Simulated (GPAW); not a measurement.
# AlP (F-43m) in GPAW: further runs

Runs on AlP. Level: PBE. Tasks: dielectric tensor.

Program: GPAW 26.7.0. These are calculated values, not measurements. Logs are shortened: lines on timing, memory, paths and dates and some standing lists are left out, and cuts for length are marked. The log counts tension as positive stress, the text compression.

**Measured values to compare with.**

A printed reference work, textbook reports, for a bulk crystal of AlP: high-frequency dielectric constant 7.56.

The results are compared with them further down.

## 1. The crystal as given

It takes space group F-43m (No. 216, cubic). The conventional cell has a = 5.414 Å, b = 5.414 Å, c = 5.414 Å, α = 90.00°, β = 90.00°, γ = 90.00°. Around P (site symmetry -43m) lie 4 Al at 2.34 Å. Al (site symmetry -43m) has 4 P at 2.34 Å as nearest neighbours.

## 2. Dielectric tensor, PBE

Contents of run.py:

```python
import numpy as np
from ase import Atoms
from ase.dft.bandgap import bandgap
from ase.io import write
from gpaw import GPAW, PW
from gpaw.response.df import DielectricFunction

atoms = Atoms(['P', 'Al'],
              cell=[[0.0, 2.7072075025, 2.7072075025],
                    [2.7072075025, 0.0, 2.7072075025],
                    [2.7072075025, 2.7072075025, 0.0]],
              scaled_positions=[[0.75, 0.75, 0.75],
                                [0.0, 0.0, 0.0]],
              pbc=True)

calc = GPAW(mode=PW(500),
            xc='PBE',
            kpts={'size': (7, 7, 7), 'gamma': True},
            occupations={'name': 'fermi-dirac', 'width': 0.001},
            nbands=11,
            convergence={'density': 1e-06},
            maxiter=150,
            txt='gpaw.txt')
atoms.calc = calc
energy = atoms.get_potential_energy()
calc.write('gs.gpw')
write('result.traj', atoms)
print(f'Energy: {energy:.6f} eV')
print('Fermi level:', round(calc.get_fermi_level(), 4), 'eV')
print(f'Gap: {bandgap(calc)[0]:.4f} eV, direct: {bandgap(calc, direct=True)[0]:.4f} eV')

for size in [(21, 21, 21)]:
    name = 'x'.join(str(n) for n in size)
    dense = calc.fixed_density(kpts={'size': size, 'gamma': True},
                               nbands=30, convergence={'bands': 24, 'eigenstates': 1e-7},
                               update_fermi_level=True, txt=f'dense-{name}.txt')
    dense.write(f'{name}.gpw', mode='all')
    df = DielectricFunction(f'{name}.gpw', frequencies=np.array([0.0]), hilbert=False, eta=0.001,
                            ecut=80, nbands=24, intraband=False, txt=f'df-{name}.txt')
    for xc in ['RPA']:
        for direction in ['x', 'y', 'z', [0, 1, 1], [1, 0, 1], [1, 1, 0]]:
            e0, e = df.get_macroscopic_dielectric_constant(xc=xc, direction=direction)
            print(f'{name} {xc} {direction}: {e0:.4f} without, {e:.4f} with local fields')
```

Potentials or basis: GPAW PAW data sets (gpaw-data 1.2.1), pw.

On the command line:

```bash
$ OMP_NUM_THREADS=1 python run.py
```

gpaw.txt:

```text
__  _  _
 | _ |_)|_||  |
 |__||  | ||/\| - 26.7.0

Input parameters:
  mode=PW(ecut=500.0),
  convergence={'density': 1e-06},
  kpts=MonkhorstPack(size=(7, 7, 7), gamma=True),
  maxiter=150,
  nbands=11,
  occupations=Occupations(name='fermi-dirac', width=0.001),
  xc=XC(name='PBE')

Diagonalizing LCAO Hamiltonian
Converting LCAO to pw mode

                    P

       Al

Atoms  # Å, Bohr magnetons
|   | symbol |        x |        y |        z |    initial magnetic moments |
|---|--------|----------|----------|----------|-----------------------------|
| 0 |      P | 4.060811 | 4.060811 | 4.060811 | ( 0.0000,  0.0000,  0.0000) |
| 1 |     Al | 0.000000 | 0.000000 | 0.000000 | ( 0.0000,  0.0000,  0.0000) |

Unit cell  # Å
| periodic |        x |        y |        z |  lengths |    angles |
|----------|----------|----------|----------|----------|-----------|
|      yes | 0.000000 | 2.707208 | 2.707208 | 3.828570 | 60.000000 |
|      yes | 2.707208 | 0.000000 | 2.707208 | 3.828570 | 60.000000 |
|      yes | 2.707208 | 2.707208 | 0.000000 | 3.828570 | 60.000000 |

Number of symmetries: 24
Symmetry operations  # r_c * U_cc + t_c -> r_c
|    | kind |            matrix            |
|----|------|------------------------------|
|  0 |  E   |  1, 0, 0,  0, 1, 0,  0, 0, 1 |
|  1 |  σ   |  1, 0, 0,  0, 0, 1,  0, 1, 0 |
|  2 |  σ   |  1, 0,-1,  0, 1,-1,  0, 0,-1 |
|  3 |  C3  |  1, 0,-1,  0, 0,-1,  0, 1,-1 |
|  4 |  C3  |  1,-1, 0,  0,-1, 1,  0,-1, 0 |
|  5 |  σ   |  1,-1, 0,  0,-1, 0,  0,-1, 1 |
|  6 |  σ   |  0, 1, 0,  1, 0, 0,  0, 0, 1 |
|  7 |  C3  |  0, 1, 0,  0, 0, 1,  1, 0, 0 |
|  8 |  C2  |  0, 1,-1,  1, 0,-1,  0, 0,-1 |
|  9 |  S4  |  0, 1,-1,  0, 0,-1,  1, 0,-1 |
| 10 |  C3  |  0, 0, 1,  1, 0, 0,  0, 1, 0 |
| 11 |  σ   |  0, 0, 1,  0, 1, 0,  1, 0, 0 |
| 12 |  S4  |  0, 0,-1,  1, 0,-1,  0, 1,-1 |
| 13 |  C3  |  0, 0,-1,  0, 1,-1,  1, 0,-1 |
| 14 |  S4  |  0,-1, 1,  1,-1, 0,  0,-1, 0 |
| 15 |  C2  |  0,-1, 1,  0,-1, 0,  1,-1, 0 |
| 16 |  C3  |  0,-1, 0,  1,-1, 0,  0,-1, 1 |
| 17 |  S4  |  0,-1, 0,  0,-1, 1,  1,-1, 0 |
| 18 |  S4  | -1, 1, 0, -1, 0, 1, -1, 0, 0 |
| 19 |  C3  | -1, 1, 0, -1, 0, 0, -1, 0, 1 |
| 20 |  C3  | -1, 0, 1, -1, 1, 0, -1, 0, 0 |
| 21 |  S4  | -1, 0, 1, -1, 0, 0, -1, 1, 0 |
| 22 |  σ   | -1, 0, 0, -1, 1, 0, -1, 0, 1 |
| 23 |  C2  | -1, 0, 0, -1, 0, 1, -1, 1, 0 |

BZ-sampling:
  Number of BZ points: 343
  Number of IBZ points: 20

  Monkhorst-Pack size: [7, 7, 7]
  Monkhorst-Pack shift: [0, 0, 0]

K-points  # in reciprocal-cell coordinates
|     |                                coordinates |     weight |
|-----|--------------------------------------------|------------|
|   0 | (  0.00000000,   0.00000000,   0.00000000) | 0.00291545 |
|   1 | (  0.14285714,   0.14285714,   0.00000000) | 0.01749271 |
|   2 | (  0.14285714,   0.14285714,   0.14285714) | 0.02332362 |
|   3 | (  0.28571429,   0.14285714,   0.14285714) | 0.03498542 |
|   4 | (  0.28571429,   0.28571429,   0.00000000) | 0.01749271 |
|   5 | (  0.28571429,   0.28571429,   0.14285714) | 0.06997085 |
|   6 | (  0.28571429,   0.28571429,   0.28571429) | 0.02332362 |
|   7 | (  0.42857143,  -0.28571429,  -0.28571429) | 0.03498542 |
|   8 | (  0.42857143,   0.28571429,  -0.42857143) | 0.13994169 |
|   9 | (  0.42857143,   0.28571429,  -0.28571429) | 0.06997085 |
| ... |                                            |            |
|  19 | (  0.42857143,   0.42857143,   0.42857143) | 0.02332362 |

Plane wave coefficients: 1014
Cutoff: 500.0 eV

Spin-components: 1 (collinear spins)
Bands:           11
Projectors:      10
Spin-degeneracy: 2
Datatype:        complex128

Parallelization:
  kpt:    1
  domain: 1
  band:   1

Density:
  Valence electrons: 8.0
  Components: 1
  Grid points: [20 20 20]
  Charge: 0.0  # |e|

Potential:
  Grid points: [20 20 20]

species:
  P:
    name:    Phosphorus
    Z:       15.0
    valence: 5
    core:    10
    charge:  0.0  # [|e|]
    compensation charges:
      type: gauss
      rc: 0.30  # [Å]
      lmax: 2
    cutoffs:
      filter: 1.69  # [Å]
      core: 1.81  # [Å]
    projectors
    | kind |    occ | energy [eV] | rcut [Å] |
    |------|--------|-------------|----------|
    |   3s |  2.000 |     -13.968 |    0.953 |
    |   3p |  3.000 |      -5.506 |    0.953 |
    |    s |        |      13.244 |    0.953 |
    |    p |        |      21.705 |    0.953 |
    |    d |        |       0.000 |    0.953 |

    Using partial waves for P as LCAO basis

  Al:
    name:    Aluminium
    Z:       13.0
    valence: 3
    core:    10
    charge:  0.0  # [|e|]
    compensation charges:
      type: gauss
      rc: 0.34  # [Å]
      lmax: 2
    cutoffs:
      filter: 1.91  # [Å]
      core: 2.36  # [Å]
    projectors
    | kind |    occ | energy [eV] | rcut [Å] |
    |------|--------|-------------|----------|
    |   3s |  2.000 |      -7.753 |    1.085 |
    |   3p |  1.000 |      -2.712 |    1.085 |
    |    s |        |      19.459 |    1.085 |
    |    p |        |      24.499 |    1.085 |
    |    d |        |       0.000 |    1.085 |

    Using partial waves for Al as LCAO basis

Reference energy: -15906.336924  # eV

eigensolver:
  PPCG
  Converge bands: occupied
  niter=2

density mixing:
  MSR1-Mixer
  Pratt-step length: 0.05
  Maximum mixing coefficient: 0.75
  Old densities: 10
  SVD Regularization: 0.005
  Good broyden scale: 1.0
  Trust region scale: 1.0
  Backstep threshold: 4.0
  History deletion threshold: 6.0
  Fourier metric: weight=20.0, sigma=0.015

occupation numbers:
  Fermi-Dirac:
    width: 0.0010  # eV

poisson solver:
  ecut: 4000.0  # eV

xc functional:
  name: PBE with 2 nearest neighbor stencil

convergence criteria:
- Maximum integral of absolute [dens]ity change: 1e-06 electrons / valence electron
- Maximum [total energy] change in last 3 cyles: 0.0005 eV / valence electron
- Maximum integral of absolute [eigenst]ate change: 4e-08 eV^2 / valence electron
maximum number of iterations: 150

SCF iterations
|iter     | |      energy | eigst |  dens |
|---------|-|-------------|-------|-------|
|iter:   1| |  -10.550435 | -0.22 |       |
|iter:   2| |  -10.503413 | -2.34 | -0.78 |
|iter:   3| |  -10.300789 | -1.75 | -0.81 |
|iter:   4| |  -10.302744 | -3.25 | -1.48 |
|iter:   5| |  -10.303134c| -4.37 | -2.04 |
|iter:   6| |  -10.303168c| -5.88 | -2.76 |
|iter:   7| |  -10.303169c| -7.49c| -3.70 |
|iter:   8| |  -10.303169c| -8.63c| -4.19 |
|iter:   9| |  -10.303169c| -9.19c| -5.22 |
|iter:  10| |  -10.303169c| -9.62c| -5.71 |
|iter:  11| |  -10.303169c|-10.59c| -6.82c|

Converged in 11 steps
Energy contributions relative to reference atoms: (reference = -15906.336924)

Energy contributions:
  Kinetic:          17.219984
  Coulomb:         -14.910952
  Zero:             -0.022737
  External:          0.000000
  Xc:              -12.589464
  Entropy:          -0.000000
  Spinorbit:         0.000000
  ----------------------------
  Free energy:     -10.303169
  Extrapolated:    -10.303169

dipole moment: (-6.317355, -6.317355, -6.317355)  # |e|*Ang

Fermi level: 5.863
Eigenvalues  # (at kpt = [0.000, 0.000, 0.000])
| band index |      eig [eV] | occ [0-2] |
|------------|---------------|-----------|
|          0 |        -7.175 |     2.000 |
|          1 |         4.479 |     2.000 |
|          2 |         4.479 |     2.000 |
|          3 |         4.479 |     2.000 |
|          4 |         7.997 |     0.000 |
|          5 |         9.071 |     0.000 |
|          6 |         9.071 |     0.000 |
|          7 |         9.071 |     0.000 |
|          8 |        13.312 |     0.000 |
|          9 |        13.312 |     0.000 |
|         10 |        14.976 |     0.000 |

Gap: 1.659 eV
Transition (v -> c):
  (s=0, k=0, n=3, [0.00, 0.00, 0.00]) -> (s=0, k=16, n=4, [0.43, 0.43, 0.00])
Direct/indirect transitions are different
Direct gap: 3.517 eV
Transition at: (s=0, k=0, n=3, [0.00, 0.00, 0.00])
# Writing to gs.gpw (mode='')
```

Wall time 3.2 min (1 thread of Intel Xeon at 2.50GHz (Skylake/Cascade Lake), shared host); peak memory 0.46 GiB.

What came out:

```yaml
Free_energy: -10.3032 eV
Band_gap_on_the_k_mesh: 1.66 eV, indirect (least direct gap 3.52 eV)
Electronic_dielectric_tensor_diagonal: 7.44
```

Electronic dielectric tensor:
```
7.44 0.00 0.00
0.00 7.44 0.00
0.00 0.00 7.44
```

Caveat: the long-wavelength limit can be off by a per cent or two; an odd mesh through Γ misses points on the zone boundary, where band edges often lie.

## 3. Dielectric tensor, PBE

This run uses another cell than the first one, of 20.25 Å³/atom, 1.020 times its volume.

Changes to run.py since step 2:

```diff
@@ -8,5 +8,5 @@
 atoms = Atoms(['P', 'Al'],
-              cell=[[0.0, 2.7072075025, 2.7072075025],
-                    [2.7072075025, 0.0, 2.7072075025],
-                    [2.7072075025, 2.7072075025, 0.0]],
+              cell=[[0.0, 2.7255, 2.7255],
+                    [2.7255, 0.0, 2.7255],
+                    [2.7255, 2.7255, 0.0]],
               scaled_positions=[[0.75, 0.75, 0.75],
```

Potentials or basis: GPAW PAW data sets (gpaw-data 1.2.1), pw.

On the command line:

```bash
$ OMP_NUM_THREADS=1 python run.py
```

gpaw.txt:

```text
__  _  _
 | _ |_)|_||  |
 |__||  | ||/\| - 26.7.0

Input parameters:
  mode=PW(ecut=500.0),
  convergence={'density': 1e-06},
  kpts=MonkhorstPack(size=(7, 7, 7), gamma=True),
  maxiter=150,
  nbands=11,
  occupations=Occupations(name='fermi-dirac', width=0.001),
  xc=XC(name='PBE')

Diagonalizing LCAO Hamiltonian
Converting LCAO to pw mode

                    P

       Al

Atoms  # Å, Bohr magnetons
|   | symbol |        x |        y |        z |    initial magnetic moments |
|---|--------|----------|----------|----------|-----------------------------|
| 0 |      P | 4.088250 | 4.088250 | 4.088250 | ( 0.0000,  0.0000,  0.0000) |
| 1 |     Al | 0.000000 | 0.000000 | 0.000000 | ( 0.0000,  0.0000,  0.0000) |

Unit cell  # Å
| periodic |        x |        y |        z |  lengths |    angles |
|----------|----------|----------|----------|----------|-----------|
|      yes | 0.000000 | 2.725500 | 2.725500 | 3.854439 | 60.000000 |
|      yes | 2.725500 | 0.000000 | 2.725500 | 3.854439 | 60.000000 |
|      yes | 2.725500 | 2.725500 | 0.000000 | 3.854439 | 60.000000 |

Number of symmetries: 24
Symmetry operations  # r_c * U_cc + t_c -> r_c
|    | kind |            matrix            |
|----|------|------------------------------|
|  0 |  E   |  1, 0, 0,  0, 1, 0,  0, 0, 1 |
|  1 |  σ   |  1, 0, 0,  0, 0, 1,  0, 1, 0 |
|  2 |  σ   |  1, 0,-1,  0, 1,-1,  0, 0,-1 |
|  3 |  C3  |  1, 0,-1,  0, 0,-1,  0, 1,-1 |
|  4 |  C3  |  1,-1, 0,  0,-1, 1,  0,-1, 0 |
|  5 |  σ   |  1,-1, 0,  0,-1, 0,  0,-1, 1 |
|  6 |  σ   |  0, 1, 0,  1, 0, 0,  0, 0, 1 |
|  7 |  C3  |  0, 1, 0,  0, 0, 1,  1, 0, 0 |
|  8 |  C2  |  0, 1,-1,  1, 0,-1,  0, 0,-1 |
|  9 |  S4  |  0, 1,-1,  0, 0,-1,  1, 0,-1 |
| 10 |  C3  |  0, 0, 1,  1, 0, 0,  0, 1, 0 |
| 11 |  σ   |  0, 0, 1,  0, 1, 0,  1, 0, 0 |
| 12 |  S4  |  0, 0,-1,  1, 0,-1,  0, 1,-1 |
| 13 |  C3  |  0, 0,-1,  0, 1,-1,  1, 0,-1 |
| 14 |  S4  |  0,-1, 1,  1,-1, 0,  0,-1, 0 |
| 15 |  C2  |  0,-1, 1,  0,-1, 0,  1,-1, 0 |
| 16 |  C3  |  0,-1, 0,  1,-1, 0,  0,-1, 1 |
| 17 |  S4  |  0,-1, 0,  0,-1, 1,  1,-1, 0 |
| 18 |  S4  | -1, 1, 0, -1, 0, 1, -1, 0, 0 |
| 19 |  C3  | -1, 1, 0, -1, 0, 0, -1, 0, 1 |
| 20 |  C3  | -1, 0, 1, -1, 1, 0, -1, 0, 0 |
| 21 |  S4  | -1, 0, 1, -1, 0, 0, -1, 1, 0 |
| 22 |  σ   | -1, 0, 0, -1, 1, 0, -1, 0, 1 |
| 23 |  C2  | -1, 0, 0, -1, 0, 1, -1, 1, 0 |

BZ-sampling:
  Number of BZ points: 343
  Number of IBZ points: 20

  Monkhorst-Pack size: [7, 7, 7]
  Monkhorst-Pack shift: [0, 0, 0]

K-points  # in reciprocal-cell coordinates
|     |                                coordinates |     weight |
[... 63 lines left out ...]
    name:    Aluminium
    Z:       13.0
    valence: 3
    core:    10
    charge:  0.0  # [|e|]
    compensation charges:
      type: gauss
      rc: 0.34  # [Å]
      lmax: 2
    cutoffs:
      filter: 1.91  # [Å]
      core: 2.36  # [Å]
    projectors
    | kind |    occ | energy [eV] | rcut [Å] |
    |------|--------|-------------|----------|
    |   3s |  2.000 |      -7.753 |    1.085 |
    |   3p |  1.000 |      -2.712 |    1.085 |
    |    s |        |      19.459 |    1.085 |
    |    p |        |      24.499 |    1.085 |
    |    d |        |       0.000 |    1.085 |

    Using partial waves for Al as LCAO basis

Reference energy: -15906.336924  # eV

eigensolver:
  PPCG
  Converge bands: occupied
  niter=2

density mixing:
  MSR1-Mixer
  Pratt-step length: 0.05
  Maximum mixing coefficient: 0.75
  Old densities: 10
  SVD Regularization: 0.005
  Good broyden scale: 1.0
  Trust region scale: 1.0
  Backstep threshold: 4.0
  History deletion threshold: 6.0
  Fourier metric: weight=20.0, sigma=0.015

occupation numbers:
  Fermi-Dirac:
    width: 0.0010  # eV

poisson solver:
  ecut: 4000.0  # eV

xc functional:
  name: PBE with 2 nearest neighbor stencil

convergence criteria:
- Maximum integral of absolute [dens]ity change: 1e-06 electrons / valence electron
- Maximum [total energy] change in last 3 cyles: 0.0005 eV / valence electron
- Maximum integral of absolute [eigenst]ate change: 4e-08 eV^2 / valence electron
maximum number of iterations: 150

SCF iterations
|iter     | |      energy | eigst |  dens |
|---------|-|-------------|-------|-------|
|iter:   1| |  -10.565671 | -0.22 |       |
|iter:   2| |  -10.519244 | -2.33 | -0.78 |
|iter:   3| |  -10.320933 | -1.76 | -0.81 |
|iter:   4| |  -10.322793 | -3.28 | -1.48 |
|iter:   5| |  -10.323148c| -4.37 | -2.04 |
|iter:   6| |  -10.323185c| -5.85 | -2.77 |
|iter:   7| |  -10.323186c| -7.45c| -3.70 |
|iter:   8| |  -10.323186c| -8.64c| -4.20 |
|iter:   9| |  -10.323186c| -9.13c| -5.19 |
|iter:  10| |  -10.323186c| -9.59c| -5.70 |
|iter:  11| |  -10.323186c|-10.55c| -6.78c|

Converged in 11 steps
Energy contributions relative to reference atoms: (reference = -15906.336924)

Energy contributions:
  Kinetic:          15.295714
  Coulomb:         -13.375217
  Zero:             -0.021339
  External:          0.000000
  Xc:              -12.222345
  Entropy:          -0.000000
  Spinorbit:         0.000000
  ----------------------------
  Free energy:     -10.323186
  Extrapolated:    -10.323186

dipole moment: (-6.402296, -6.402296, -6.402296)  # |e|*Ang

Fermi level: 5.592
Eigenvalues  # (at kpt = [0.000, 0.000, 0.000])
| band index |      eig [eV] | occ [0-2] |
|------------|---------------|-----------|
|          0 |        -7.238 |     2.000 |
|          1 |         4.298 |     2.000 |
|          2 |         4.298 |     2.000 |
|          3 |         4.298 |     2.000 |
|          4 |         7.641 |     0.000 |
|          5 |         8.862 |     0.000 |
|          6 |         8.862 |     0.000 |
|          7 |         8.862 |     0.000 |
|          8 |        13.109 |     0.000 |
|          9 |        13.109 |     0.000 |
|         10 |        14.650 |     0.000 |

Gap: 1.696 eV
Transition (v -> c):
  (s=0, k=0, n=3, [0.00, 0.00, 0.00]) -> (s=0, k=16, n=4, [0.43, 0.43, 0.00])
Direct/indirect transitions are different
Direct gap: 3.343 eV
Transition at: (s=0, k=0, n=3, [0.00, 0.00, 0.00])
# Writing to gs.gpw (mode='')
```

stdout:

```text
Energy: -10.323186 eV
Fermi level: 5.5925 eV
Gap: 1.6961 eV, direct: 3.3432 eV
21x21x21 RPA x: 8.6437 without, 7.4567 with local fields
21x21x21 RPA y: 8.6437 without, 7.4567 with local fields
21x21x21 RPA z: 8.6437 without, 7.4567 with local fields
21x21x21 RPA [0, 1, 1]: 8.6437 without, 7.4567 with local fields
21x21x21 RPA [1, 0, 1]: 8.6437 without, 7.4567 with local fields
21x21x21 RPA [1, 1, 0]: 8.6437 without, 7.4567 with local fields
```

df-21x21x21.txt:

```text
FrequencyGridDescriptor(from 0.000 to 0.000 eV, 1 points)
FrequencyGridDescriptor(from 0.000 to 0.000 eV, 1 points)

Calculating chi0 body with:
    Ground state adapter containing:
    Number of spins: 1
    Number of kpoints: 9261
    Number of irreducible kpoints: 286
    Number of completely occupied states: 4
    Number of partially occupied states: 4

    Linear response parametrization:
    q_c: [0.0, 0.0, 0.0]
    Number of frequency points: 1
    Planewave cutoff: 80.0
    Number of bands: 24
    Number of planewaves: 59
    Broadening (eta): 0.001

Integrating chi0 body.

Symmetries of q_c:
    Direct symmetries (Uq -> q): 24
    Indirect symmetries (TUq -> q): 24
In total 48 allowed symmetries.

Integral kind: response function

Calculating chi0 optical extensions with:
    Ground state adapter containing:
    Number of spins: 1
    Number of kpoints: 9261
    Number of irreducible kpoints: 286
    Number of completely occupied states: 4
    Number of partially occupied states: 4

    Linear response parametrization:
    Number of frequency points: 1
    Planewave cutoff: 80.0
    Number of bands: 24
    Number of planewaves: 59
    Broadening (eta): 0.001
Integrating chi0 head and wings.

Symmetries of q_c:
    Direct symmetries (Uq -> q): 24
    Indirect symmetries (TUq -> q): 24
In total 48 allowed symmetries.

Integral kind: response function wings

Finished calculating chi0
```

Wall time 3.2 min (1 thread of Intel Xeon at 2.50GHz (Skylake/Cascade Lake), shared host); peak memory 0.46 GiB.

Results:

* Free energy: -10.3232 eV
* Band gap on the k mesh: 1.70 eV, indirect (least direct gap 3.34 eV)
* Electronic dielectric tensor (diagonal): 7.46

Electronic dielectric tensor:
```
7.46 0.00 0.00
0.00 7.46 0.00
0.00 0.00 7.46
```

Caveat: the long-wavelength limit can be off by a per cent or two; an odd mesh through Γ misses points on the zone boundary, where band edges often lie.

(Continued in part 2 of 2.)
